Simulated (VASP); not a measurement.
# ZrSiO4 (Zircon) (I4_1/amd) in VASP: settings compared

The runs below take ZrSiO4 (Zircon) through relaxation of cell and atoms, with PBE, r2SCAN.

Everything below comes from runs of VASP 6.6.1. Logs are shortened: lines on timing, memory, paths and dates and some standing lists are left out, and cuts for length are marked.

## 1. Starting point

It takes space group I4_1/amd (No. 141, tetragonal). Conventional cell: a = 6.646 Å, b = 6.646 Å, c = 6.032 Å, α = 90.00°, β = 90.00°, γ = 90.00°. Around Zr (site symmetry -4m2) lie 8 O at 2.14 to 2.29 Å. Around Si (site symmetry -4m2) lie 4 O at 1.64 Å. Around O (site symmetry m) lie 1 Si at 1.64 Å.

## 2. Relaxation of cell and atoms, PBE

The input, INCAR:

```
PREC = Accurate ; ENCUT = 300
EDIFF = 1E-7 ; ISMEAR = 0
SIGMA = 0.03 ; LREAL = F
LASPH = T ; NELM = 80
ALGO = Normal ; ISIF = 3
LWAVE = F ; LCHARG = F
GGA = PE ; IBRION = 2
NSW = 90 ; EDIFFG = -0.005
```

The input, KPOINTS:

```
regular mesh
0
Gamma
  3 3 3
```

The input, POSCAR:

```
ZrSiO4                                  
1.0
   -3.3232207464      3.3232207464      3.0158637141
    3.3232207464     -3.3232207464      3.0158637141
    3.3232207464      3.3232207464     -3.0158637141
  Zr              Si              O             
     2     2     8
Direct
     0.7500000000000000    0.2500000000000000    0.5000000000000000
     0.0000000000000000    0.0000000000000000    0.0000000000000000
     0.2500000000000000    0.7500000000000000    0.5000000000000000
     0.5000000000000000    0.5000000000000000    0.0000000000000000
     0.1351119769777149    0.3197750162395315    0.8153369607381834
     0.0697750162395314    0.7544380555013410    0.6846630392618166
     0.5044380555013410    0.3197750162395315    0.1846630392618165
     0.0697750162395314    0.3851119769777148    0.3153369607381835
     0.6148880230222851    0.9302249837604686    0.6846630392618166
     0.6802249837604686    0.8648880230222851    0.1846630392618165
     0.2455619444986591    0.9302249837604686    0.3153369607381835
     0.6802249837604686    0.4955619444986591    0.8153369607381834
```

Potentials or basis: VASP PAW PBE potentials, release 64 (Zr_sv, Si, O_s).

Started as:

```console
> cat potpaw_PBE.64/Zr_sv/POTCAR potpaw_PBE.64/Si/POTCAR potpaw_PBE.64/O_s/POTCAR > POTCAR
> mpirun -np 4 vasp_std > vasp.out
```

OUTCAR:

```text
PREC = Accurate
   ENCUT = 300
   EDIFF = 1E-7
   ISMEAR = 0
   LREAL = F
   LASPH = T
   NELM = 80
   ISIF = 3
   GGA = PE
   IBRION = 2
   NSW = 90
   EDIFFG = -0.005

 ion  position               nearest neighbor table
   1  0.750  0.250  0.500-   5 2.14  10 2.14   7 2.14  12 2.14   6 2.29  11 2.29   9 2.29   8 2.29
                             3 3.02   3 3.02   2 3.65   2 3.65   2 3.65   2 3.65
   2  0.000  0.000  0.000-   8 2.14   9 2.14   6 2.14  11 2.14   7 2.29  12 2.29   5 2.29  10 2.29
                             4 3.02   4 3.02   1 3.65   1 3.65   1 3.65   1 3.65
   3  0.250  0.750  0.500-   6 1.64  11 1.64   9 1.64   8 1.64   1 3.02   1 3.02
   4  0.500  0.500  0.000-   7 1.64  12 1.64  10 1.64   5 1.64   2 3.02   2 3.02
   5  0.135  0.320  0.815-   4 1.64   1 2.14   2 2.29
   6  0.070  0.754  0.685-   3 1.64   2 2.14   1 2.29
   7  0.504  0.320  0.185-   4 1.64   1 2.14   2 2.29
   8  0.070  0.385  0.315-   3 1.64   2 2.14   1 2.29
   9  0.615  0.930  0.685-   3 1.64   2 2.14   1 2.29
  10  0.680  0.865  0.185-   4 1.64   1 2.14   2 2.29
  11  0.246  0.930  0.315-   3 1.64   2 2.14   1 2.29
  12  0.680  0.496  0.815-   4 1.64   1 2.14   2 2.29

  LATTYP: Found a body centered tetragonal cell.
 ALAT       =     6.6464414928
 C/A-ratio  =     0.9075123033

  Lattice vectors:

 A1 = (  -3.3232207464,   3.3232207464,   3.0158637141)
 A2 = (   3.3232207464,  -3.3232207464,   3.0158637141)
 A3 = (   3.3232207464,   3.3232207464,  -3.0158637141)

Analysis of symmetry for initial positions (statically):
=====================================================================
 Subroutine PRICEL returns:
 Original cell was already a primitive cell.

 Routine SETGRP: Setting up the symmetry group for a
 body centered tetragonal supercell.

 Subroutine GETGRP returns: Found 16 space group operations
 (whereof  8 operations were pure point group operations)
 out of a pool of 16 trial point group operations.

The static configuration has the point symmetry D_2d.
 The point group associated with its full space group is D_4h.

Analysis of symmetry for dynamics (positions and initial velocities):
=====================================================================
 Subroutine PRICEL returns:
 Original cell was already a primitive cell.

 Routine SETGRP: Setting up the symmetry group for a
 body centered tetragonal supercell.

 Subroutine GETGRP returns: Found 16 space group operations
 (whereof  8 operations were pure point group operations)
 out of a pool of 16 trial point group operations.

The dynamic configuration has the point symmetry D_2d.
 The point group associated with its full space group is D_4h.

 Subroutine INISYM returns: Found 16 space group operations
 (whereof  8 operations are pure point group operations),
 and found     1 'primitive' translations

----------------------------------------------------------------------------------------

                                     Primitive cell

  volume of cell :     133.2263

  direct lattice vectors                    reciprocal lattice vectors
    -3.323220746  3.323220746  3.015863714     0.000000000  0.150456451  0.165789985
     3.323220746 -3.323220746  3.015863714     0.150456451  0.000000000  0.165789985
     3.323220746  3.323220746 -3.015863714     0.150456451  0.150456451  0.000000000

  length of vectors
     5.584176412  5.584176412  5.584176412     0.223882699  0.223882699  0.212777554

  position of ions in fractional coordinates (direct lattice)
     0.750000000  0.250000000  0.500000000
     0.000000000  0.000000000  0.000000000
     0.250000000  0.750000000  0.500000000
     0.500000000  0.500000000  0.000000000
     0.135111977  0.319775016  0.815336961
     0.069775016  0.754438056  0.684663039
     0.504438056  0.319775016  0.184663039
     0.069775016  0.385111977  0.315336961
     0.614888023  0.930224984  0.684663039
     0.680224984  0.864888023  0.184663039
     0.245561944  0.930224984  0.315336961
     0.680224984  0.495561944  0.815336961

  ion indices of the primitive-cell ions
   primitive index   ion index
                 1           1
                 2           2
                 3           3
                 4           4
                 5           5
                 6           6
                 7           7
                 8           8
                 9           9
                10          10
                11          11
                12          12

----------------------------------------------------------------------------------------

 KPOINTS: regular mesh

Automatic generation of k-mesh.
 Grid dimensions read from file:
 generate k-points for:    3    3    3

 Generating k-lattice:

  Cartesian coordinates                     Fractional coordinates (reciprocal lattice)
     0.000000000  0.050152150  0.055263328     0.333333333  0.000000000  0.000000000
     0.050152150  0.000000000  0.055263328     0.000000000  0.333333333  0.000000000
     0.050152150  0.050152150  0.000000000     0.000000000  0.000000000  0.333333333

  Length of vectors
     0.074627566  0.074627566  0.070925851

  Shift w.r.t. Gamma in fractional coordinates (k-lattice)
     0.000000000  0.000000000  0.000000000

 Subroutine IBZKPT returns following result:
 ===========================================

 Found      6 irreducible k-points:

 Following reciprocal coordinates:
            Coordinates               Weight
  0.000000  0.000000  0.000000      1.000000
  0.333333 -0.000000  0.000000      8.000000
  0.333333  0.333333  0.000000      8.000000
 -0.333333  0.333333  0.000000      4.000000
 -0.333333  0.333333  0.333333      4.000000
 -0.333333 -0.333333  0.333333      2.000000
   k-points           NKPTS =      6   k-points in BZ     NKDIM =      6   number of bands    NBANDS=     48
   number of dos      NEDOS =    301   number of ions     NIONS =     12
   total plane-waves  NPLWV =  32768
   dimension x,y,z NGX =    32 NGY =   32 NGZ =   32
   dimension x,y,z NGXF=    64 NGYF=   64 NGZF=   64
   ions per type =               2   2   8
   NGX,Y,Z   is equivalent  to a cutoff of   9.53,  9.53,  9.53 a.u.
   NGXF,Y,Z  is equivalent  to a cutoff of  19.05, 19.05, 19.05 a.u.
 SYSTEM =  unknown system
   PREC   = accura    normal or accurate (medium, high low for compatibility)
   ISTART =      0    job   : 0-new  1-cont  2-samecut
   ICHARG =      2    charge: 1-file 2-atom 10-const
   ISPIN  =      1    spin polarized calculation?
   LNONCOLLINEAR =      F non collinear calculations
   LSORBIT =      F    spin-orbit coupling
   LASPH  =      T    aspherical Exc in radial PAW
   ENCUT  =  300.0 eV  22.05 Ry    4.70 a.u.   7.89  7.89  7.89*2*pi/ulx,y,z
   NELM   =     80;   NELMIN=  2; NELMDL= -5     # of ELM steps
   EDIFF  = 0.1E-06   stopping-criterion for ELM
   LREAL  =      F    real-space projection
   EDIFFG = -.5E-02   stopping-criterion for IOM
   NSW    =     90    number of steps for IOM
   IBRION =      2    ionic relax: 0-MD 1-quasi-New 2-CG
   NFREE  =      1    steps in history (QN), initial steepest desc. (CG)
   ISIF   =      3    stress and relaxation
   ISYM   =      2    0-nonsym 1-usesym 2-fastsym
   POTIM  = 0.5000    time-step for ionic-motion
   TEBEG  =    0.0;   TEEND  =   0.0 temperature during run
   PSTRESS=    0.0 pullay stress
   NELECT =      80.0000    total number of electrons
   NUPDOWN=      -1.0000    fix difference up-down
   EMIN   =  10.00;   EMAX   =-10.00  energy-range for DOS
   EFERMI =   0.00;   METHOD = LEGACY
   ISMEAR =     0;   SIGMA  =   0.03  broadening in eV -4-tet -1-fermi 0-gaus
   EFERMI_NEDOS =   21; number of points for ismear=-14 and -15
   IALGO  =     38    algorithm
   IMIX   =      4    mixing-type and parameters
     AMIX     =   0.40;   BMIX     =  1.00
     AMIX_MAG =   1.60;   BMIX_MAG =  1.00
  volume/ion in A,a.u.               =      11.10        74.92
  Fermi-wavevector in a.u.,A,eV,Ry     =   1.381152  2.609999 25.954212  1.907581
  Thomas-Fermi vector in A             =   2.505963
   LORBIT       =      0    0 simple, 1 ext, 2 COOP (PROOUT), +10 PAW based schemes
   GGA     = PE    functional components
   LHFCALC =     F    Hartree Fock is set to
   AEXX    =    0.0000 exact exchange contribution
   IVDW    =     0    specifies the selected vdW correction
   LEPSILON=     F    determine dielectric tensor
   LRPA    =     F    only Hartree local field effects (RPA)
 conjugate gradient relaxation of ions
 non-spin polarized calculation
 Gauss-broadening in eV      SIGMA  =   0.03
  energy-cutoff  :      300.00
  volume of cell :      133.23
 maximum number of plane-waves:      1593
   NGX = 15   NGY = 15   NGZ = 15

--------------------------------------- Ionic step        1  -------------------------------------------

 number of electron      79.9999991 magnetization

 Free energy of the ion-electron system (eV)
  ---------------------------------------------------
  ext. energy  EPLUGINS =         0.00000000
  ---------------------------------------------------
  free energy    TOTEN  =      -104.93713168 eV

  energy without entropy =     -104.93713168  energy(sigma->0) =     -104.93713168

------------------------ aborting loop because EDIFF is reached ----------------------------------------

  FORCE on cell =-STRESS in cart. coord.  units (eV):
  Direction    XX          YY          ZZ          XY          YZ          ZX
  --------------------------------------------------------------------------------------
  -------------------------------------------------------------------------------------
  Total        0.2608546      0.2608546      0.3359160      0.0000000     -0.0000000      0.0000000
  in kB        3.1370324      3.1370324      4.0397190      0.0000000     -0.0000000      0.0000000
  external PRESSURE =       3.4379279 kB  Pullay stress =       0.0000000 kB
[... 169 lines left out ...]
  energy  without entropy=     -104.9373293488  energy(sigma->0) =     -104.93732935

--------------------------------------- Ionic step        5  -------------------------------------------

 number of electron      79.9999988 magnetization

 Free energy of the ion-electron system (eV)
  ---------------------------------------------------
  ext. energy  EPLUGINS =         0.00000000
  ---------------------------------------------------
  free energy    TOTEN  =      -104.93733787 eV

  energy without entropy =     -104.93733787  energy(sigma->0) =     -104.93733787

 E-fermi :   5.1897     XC(G=0): -10.9259

 val. band max:        4.9237158835   @ k =   0.0000   0.0000   0.0000
 cond. band min:       9.6640050429   @ k =  -0.3333   0.3333   0.0000
 fundamental gap:      4.7402891595
 Fermi energy:         5.1897472846

 k-point     1 :       0.0000    0.0000    0.0000
  band No.  band energies     occupation
      1     -42.7504      2.00000
      2     -42.7249      2.00000
      3     -21.0026      2.00000
      4     -21.0026      2.00000
      5     -20.8937      2.00000
      6     -20.8528      2.00000
[... 334 lines left out ...]
  FREE ENERGIE OF THE ION-ELECTRON SYSTEM (eV)
  ---------------------------------------------------
  free  energy   TOTEN  =      -104.9373378664 eV

  energy  without entropy=     -104.9373378664  energy(sigma->0) =     -104.93733787

 reached required accuracy - stopping structural energy minimisation
```

It took 19 s on 4 MPI ranks of Intel Xeon Platinum 8488C (Sapphire Rapids), shared host; peak memory 0.12 GiB.

The run converged, but some of its settings lie outside the range that counts as converged, so its numbers aren't taken as properties of the crystal.

Results:

- Free energy: -104.9373 eV
- Relaxed volume: 11.12 Å³/atom
- Relaxed cell: a = 5.587 Å, b = 5.587 Å, c = 5.587 Å, α = 106.96°, β = 106.96°, γ = 114.62°
- Space group after relaxing (to 0.05 Å): I4_1/amd (No. 141)
- Energy gained by relaxing: 0.0 meV/atom
- Ionic steps: 5
- Largest force after relaxing: 0.003 eV/Å
- Band gap on the k mesh: 4.74 eV, indirect (least direct gap 4.90 eV)

Caveat: the k mesh is coarse (spacing up to 0.47 Å⁻¹), so the values aren't converged; the cutoff is under 1.25 times the usual one of these potentials, so pressure, stress and relaxed cells hold a basis-set (Pulay) error; an odd mesh through Γ misses points on the zone boundary, where band edges often lie.

[end of part 1 of 2]
